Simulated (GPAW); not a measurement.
**GaHO2: band structure with RPBE+D3(BJ)**

GaHO2:

```xyz
8
Lattice="2.9647 0.0000 0.0000 0.0000 4.3336 0.0000 0.0000 0.0000 4.9001" Properties=species:S:1:pos:R:3 pbc="T T T"
Ga    0.0000    3.3596    0.0061
Ga    1.4823    0.9740    2.4562
O     1.4823    0.0381    4.1663
O     0.0000    4.2954    1.7163
O     1.4823    2.1453    0.7009
O     0.0000    2.1883    3.1510
H     0.0000    3.0115    2.5419
H     1.4823    1.3220    0.0919
```

The cell comes from a database or a generator and needn't be the stable form of this composition.

```yaml
Program: GPAW 26.7.0
Task: band structure
Functional: RPBE
Dispersion: D3(BJ)
Potentials_or_basis: the program's PAW data sets (release 1.2.1) made for this functional
Cutoff: 800 eV
Basis: pw
k_mesh: 6 × 5 × 4
Occupations: fermi-dirac, width 0.05 eV
Spin: no spin polarisation
Maxiter: 150
Band_path: GXSYGZURTZ,YT,UX,SR
Band_points: 80
```

| Item | Value |
| --- | --- |
| Pressure | 2.4 GPa |
| Largest force | 0.368 eV/Å |
| Band gap on the k mesh | 3.47 eV, direct |
| Band gap along the path | 3.47 eV, direct |
| Dispersion energy per atom | -0.607 eV |

Forces on the atoms (eV/Å):
```
Ga   0.000 -0.300 -0.120
Ga   0.000  0.300 -0.120
O    0.000  0.363  0.056
O    0.000 -0.363  0.056
O    0.000 -0.126  0.190
O    0.000  0.126  0.190
H    0.000  0.153 -0.126
H    0.000 -0.153 -0.126
```

Stress tensor (GPa, compression positive):
```
3.77 0.00 0.00
0.00 1.38 0.00
0.00 0.00 2.02
```

Levels at the corners of the path, in eV from the valence-band top:
| point | band 14 | band 15 | band 16 | band 17 | band 18 | band 19 |
| --- | --- | --- | --- | --- | --- | --- |
| Γ | -0.36 | -0.22 | 0.00 | 3.47 | 7.94 | 8.25 |
| X | -2.02 | -0.70 | -0.70 | 7.56 | 7.56 | 10.71 |
| S | -0.86 | -0.45 | -0.45 | 7.86 | 7.86 | 10.28 |
| Y | -0.71 | -0.33 | -0.02 | 5.91 | 5.94 | 8.25 |
| Γ | -0.36 | -0.22 | 0.00 | 3.47 | 7.94 | 8.25 |
| Z | -0.73 | -0.27 | -0.27 | 6.36 | 6.36 | 10.30 |
| U | -0.93 | -0.28 | -0.28 | 7.40 | 7.40 | 9.03 |
| R | -1.61 | -0.54 | -0.54 | 6.68 | 6.68 | 9.84 |
| T | -0.74 | -0.64 | -0.64 | 6.85 | 6.85 | 8.63 |
| Z | -0.73 | -0.27 | -0.27 | 6.36 | 6.36 | 10.30 |
| Y | -0.71 | -0.33 | -0.02 | 5.91 | 5.94 | 8.25 |
| T | -0.74 | -0.64 | -0.64 | 6.85 | 6.85 | 8.63 |
| U | -0.93 | -0.28 | -0.28 | 7.40 | 7.40 | 9.03 |
| X | -2.02 | -0.70 | -0.70 | 7.56 | 7.56 | 10.71 |
| S | -0.86 | -0.45 | -0.45 | 7.86 | 7.86 | 10.28 |
| R | -1.61 | -0.54 | -0.54 | 6.68 | 6.68 | 9.84 |

Wall time 2.3 min on 1 thread of Arm Neoverse V2, on a shared host, peak memory 0.6 GiB.

 RPBE gaps usually lie below the measured ones, often by a third to a half.
